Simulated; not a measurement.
# ZrRh: convergence with LAPW's plane-wave cutoff

The task here is to estimate one member of a computed series from the others.

Program: an electronic-structure code. Level of theory: DFT, PBE, all-electron LAPW, scalar-relativistic. These are calculated values, not measurements.

## Starting point

The structure is cubic, space group Pm-3m (No. 221). Conventional cell: a = 3.295 Å, b = 3.295 Å, c = 3.295 Å, α = 90.00°, β = 90.00°, γ = 90.00°. Zr (site symmetry m-3m) has 8 Rh at 2.85 Å as nearest neighbours. Rh (site symmetry m-3m) has 8 Zr at 2.85 Å as nearest neighbours.

As a file:

```
CELL_PARAMETERS angstrom
3.29500 0.00000 0.00000
0.00000 3.29500 0.00000
0.00000 0.00000 3.29500
ATOMIC_POSITIONS crystal
Zr 0.50000 0.50000 0.50000
Rh 0.00000 0.00000 0.00000
```

The cell comes from a crystallographic database entry that wasn't checked; take it as a given geometry, which may be far from equilibrium.

Atoms are numbered in the order of the input: Zr1, Rh2.

The first run:

File input.yaml:

```yaml
crystal:
  lattice:
    - [3.295, 0.0, 0.0]
    - [0.0, 3.295, 0.0]
    - [0.0, 0.0, 3.295]
  atoms:
    - { symbol: Zr, position: [0.5, 0.5, 0.5] }
    - { symbol: Rh, position: [0.0, 0.0, 0.0] }
kpoints:
  mp_grid: { grid: [11, 11, 11] }
scf:
  occupations: { method: fermi_dirac, width: 0.05 }
hamiltonian:
  xc: pbe
  pseudopotentials: { kind: all_electron, lapw: { basis_error: 0.001 } }
output:
  forces: true
  stress: true
  eigenvalues: true
basis:
  ecutwfc: 90
```

Started as:

```console
> dft run input.yaml --threads 1 --pin off --max-ram 2048MiB --backend cpu --events-out ev --progress --plain --runs-dir out
```

Steps of the session up to this table: With plane-wave cutoff typed as 90 eV; With plane-wave cutoff typed as 120 eV; With plane-wave cutoff typed as 150 eV; With plane-wave cutoff typed as 260 eV.

One table of the session follows, with a row left open; its other results are not shown here.

```
cutoff (eV)  pressure (GPa)
         90            1.59
        120               ?
        150            0.14
        260            0.10
```

Estimate the missing values for cutoff (eV) = 120.

Worked estimate for «pressure (GPa)». A straight line through the neighbours (90, 1.59) and (150, 0.14) gives 1.59 + (0.14 − 1.59) × (120 − 90) / (150 − 90) = 0.86; a parabola fitted to 3 rows on both sides gives 0.74.

As computed: pressure (GPa): 0.32. In «pressure (GPa)» the line misses by +0.54 and the parabola by +0.42.

Energies are those extrapolated to zero smearing.

Cost: 4 timed runs behind this (inputs of 2 atoms) took 12 to 21 s of wall time each, on one thread of Arm Neoverse V1. The hosts were shared, so the times are rough. The program was a development build.
